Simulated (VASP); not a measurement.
Crystal: Cu3SbS4.

```
CELL_PARAMETERS angstrom
-2.69555 2.69555 5.38165
2.69555 -2.69555 5.38165
2.69555 2.69555 -5.38165
ATOMIC_POSITIONS crystal
Sb 0.00000 0.00000 0.00000
Cu 0.50000 0.50000 0.00000
Cu 0.75000 0.25000 0.50000
Cu 0.25000 0.75000 0.50000
S 0.87469 0.38315 0.00000
S 0.12531 0.12531 0.50846
S 0.38315 0.87469 0.00000
S 0.61685 0.61685 0.49154
```

| Property | Result |
| --- | --- |
| Program | VASP 6.6.1 |
| Task | relaxation of cell and atoms |
| Functional | LDA |
| Potentials or basis | VASP PAW LDA potentials, release 64 (Sb, Cu, S) |
| Cutoff | 600 eV |
| k mesh | 5 × 5 × 5 |
| Occupations | fermi-dirac, width 0.05 eV |
| Spin | no spin polarisation |

At the start: pressure -3.8 GPa; volume 19.55 Å³/atom.

How do energy, volume and symmetry change on relaxing?

Over 47 steps the energy falls by 39.6 meV/atom and the volume is 18.43 Å³/atom (-5.7 %); space group I-42m (No. 121, to 0.05 Å).

The path:
```csv
step,energy change (eV),largest force (eV/Å),pressure (GPa),volume (Å³)
1,0.0000,0.9021,-3.78,156.41
3,-0.2288,0.5932,2.36,144.60
5,-0.3059,0.1894,0.75,146.62
7,-0.3151,0.0960,0.01,147.38
9,-0.3164,0.0317,-0.09,147.71
11,-0.3166,0.0203,-0.07,147.38
13,-0.3166,0.0183,0.11,147.37
15,-0.3166,0.0149,0.01,147.49
17,-0.3166,0.0132,-0.05,147.51
19,-0.3166,0.0150,-0.05,147.50
21,-0.3165,0.0079,-0.23,147.73
23,-0.3166,0.0123,-0.08,147.59
25,-0.3166,0.0136,-0.10,147.56
27,-0.3167,0.0092,-0.04,147.48
29,-0.3167,0.0046,0.05,147.39
31,-0.3167,0.0075,0.07,147.46
33,-0.3167,0.0089,0.00,147.48
35,-0.3167,0.0098,-0.05,147.47
37,-0.3167,0.0075,0.06,147.44
39,-0.3167,0.0086,0.04,147.47
41,-0.3167,0.0070,0.06,147.47
43,-0.3167,0.0080,0.00,147.47
45,-0.3167,0.0081,-0.01,147.47
47,-0.3167,0.0040,-0.03,147.46
```

Final structure:
```
CELL_PARAMETERS angstrom
-2.64412 2.64412 5.27301
2.64412 -2.64412 5.27301
2.64412 2.64412 -5.27301
ATOMIC_POSITIONS crystal
Sb 0.00000 0.00000 0.00000
Cu 0.50000 0.50000 0.00000
Cu 0.75000 0.25000 0.50000
Cu 0.25000 0.75000 0.50000
S 0.86643 0.40171 0.00000
S 0.13357 0.13357 0.53529
S 0.40171 0.86643 0.00000
S 0.59829 0.59829 0.46471
```

Caveat: the run has no spin polarisation.

The LDA cell relaxation behind this (8 atoms in its input) took 43 min on one MPI rank of AMD EPYC 9R45 (Zen 5). Command: `mpirun -np 1 vasp_std > vasp.out`. The host was shared with other jobs, which can slow a run.
